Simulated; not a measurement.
Cs2PtC2: what symmetry allows forces and stress to be

```
CELL_PARAMETERS angstrom
5.63010 0.00000 0.00000
-2.81505 4.87581 0.00000
0.00000 0.00000 5.22940
ATOMIC_POSITIONS crystal
Cs 0.33333 0.66667 0.26830
Cs 0.66667 0.33333 0.73170
Pt 0.00000 0.00000 0.00000
C 0.00923 0.01846 0.37950
C 0.00000 0.00000 0.62050
```

All numbers below come from an electronic-structure code, DFT PBE, scalar-relativistic, plane waves, PAW.

Plane waves to 420 eV, a k mesh through Γ of 6×6×6 on the computed 5-atom cell and Gaussian smearing (0.02 eV); no spin polarisation.

This distorted cell has space group Cm, with 2 operations.

Question: Without a calculation: in which directions can each atom feel a force?

Answer: A force must be left unchanged by every operation that keeps its atom in place, so it lies in the space that those operations leave fixed. Atoms that the group maps onto each other feel forces of one size.
```
atom site symmetry operations at the site equivalent to atom allowed force (Cartesian)
 Cs1              m                       2                   1  in the plane normal to (1.00, 0.00, 0.00)
 Cs2              m                       2                   2  in the plane normal to (1.00, 0.00, 0.00)
 Pt3              m                       2                   3  in the plane normal to (1.00, 0.00, 0.00)
  C4              m                       2                   4  in the plane normal to (1.00, 0.00, 0.00)
  C5              m                       2                   5  in the plane normal to (1.00, 0.00, 0.00)
```

That leaves 10 independent force components of 15, tied by 2 conditions that the forces sum to zero, so 8 remain. A relaxation in this cell that keeps the symmetry moves the atoms in these directions alone.

Question: And the stress tensor?

Answer: It must be invariant under the point group, which leaves 4 independent components: xz, xy vanish.

Question: Do the computed values obey this?

Answer: Yes. Forces (eV/Å):
```
Cs1  0.000  0.095  0.023
Cs2  0.000  0.008 -0.025
Pt3  0.000  0.289 -0.018
C4   0.000 -0.466 -0.585
C5   0.000  0.074  0.606
```

Stress (GPa, compression positive, xx yy zz yz xz xy): 1.01 1.30 1.75 -0.10 0.00 0.00. The program imposes the same operations on density, forces and stress, so this confirms the analysis and is no independent test of the calculation.

Spin–orbit coupling is left out, which can shift energies with elements as heavy as these.

Cost: the PBE single point behind this (5 atoms in its input) took 29 s of wall time on one thread (processor not recorded). The command was `dft run input.yaml --threads 1 --pin off --max-ram 1331MiB --backend cpu --events-out ev --progress --plain --runs-dir out`. The program was a development build.
